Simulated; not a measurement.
Crystal: MoS2.

```xyz
3
Lattice="1.5855 0.9154 6.1150 -1.5855 0.9154 6.1150 0.0000 -1.8308 6.1150" Properties=species:S:1:pos:R:3 pbc="T T T"
Mo    0.0000    0.0000    0.0000
S     0.0000    0.0000    4.5862
S     0.0000    0.0000   13.7587
```

Measurements of this composition are mostly on another form, of space group No. 194.

Base run:

| Item | Value |
| --- | --- |
| Program | unnamed code |
| Functional | PBEsol |
| Potentials or basis | all-electron LAPW, scalar-relativistic |
| Cutoff | 246 eV (chosen from the basis error) |
| Basis error allowed | 0.002 eV/atom |
| k mesh | 10 × 10 × 10 |
| Occupations | fermi-dirac, width 0.05 eV |
| Spin | no spin polarisation |

Its results: pressure 2.9 GPa; largest force 0.758 eV/Å.

Task: The run is repeated on the same cell with these changes: functional from PBEsol to r2SCAN. What comes out?

Result: Pressure 7.0 GPa; largest force 0.796 eV/Å.

Caveats: the cell's inner coordinates are idealised or old, which leaves forces on the atoms.

Wall times with 3 atoms in the input: PBEsol band structure, 11 s; r2SCAN band structure, 13 s. They ran on 2 threads of Intel Xeon 6975P-C (Granite Rapids). The times give a sense of scale, and aren't a controlled comparison. The hosts were shared, and the program was a development build.
